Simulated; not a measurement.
NdSb under changes of volume

One of the cells (31.825 Å³/atom); the others are scaled copies at fixed shape and fractional positions:

```
Nd Sb
1.0
     0.00000    3.16900    3.16900
     3.16900    0.00000    3.16900
     3.16900    3.16900    0.00000
Nd Sb
1 1
Direct
  0.00000 0.00000 0.00000
  0.50000 0.50000 0.50000
```

| Property | Result |
| --- | --- |
| Program | unnamed code |
| Functional | PBE |
| Potentials or basis | PseudoDojo 3+ lanthanides with PseudoDojo standard (PBE files) |
| Cutoff | 1088 eV |
| Density cutoff | 4354 eV |
| k mesh | 7 × 7 × 7 |
| Occupations | fermi-dirac, width 0.05 eV |
| Spin | collinear spin, ferromagnetic start |
| Starting moments | [3.0, 0.0] μB |

```tsv
volume (Å³/atom)	energy over the lowest point (meV/atom)	pressure (GPa)
29.915	43.66	5.7
30.552	24.43	4.1
31.188	11.12	2.7
31.825	3.15	1.4
32.461	0.00	0.2
33.098	1.23	-0.8
33.734	?	?
```

Problem. What does the run at 33.734 Å³/atom give?

Solution. Energy over the lowest point 6.46 meV/atom; pressure -1.8 GPa.

Worked out: A Birch-Murnaghan fit of order 3 (a polynomial in V^(-2/3)) to the other rows has its minimum at 32.59 Å³/atom with B0 = V·E''(V) = 55 GPa and B' = 4.1. It gives 6.41 meV/atom at 33.734 Å³/atom, against the run's 6.46, and -dE/dV = -1.8 GPa, against -1.8.

Energies are extrapolated to zero smearing.

Caveats: the starting moments weren't kept.

Run times: 7 timed runs behind this (PBE single point; inputs of 2 atoms) took 4.9 to 7.5 s of wall time each (median 6 s), on 2 threads of Arm Neoverse V2. Launch command: `dft run input.yaml --threads 2 --pin off --max-ram 5120MiB --backend cpu --events-out ev --progress --plain --runs-dir out`. The hosts were shared, so the times are rough. The program was a development build.
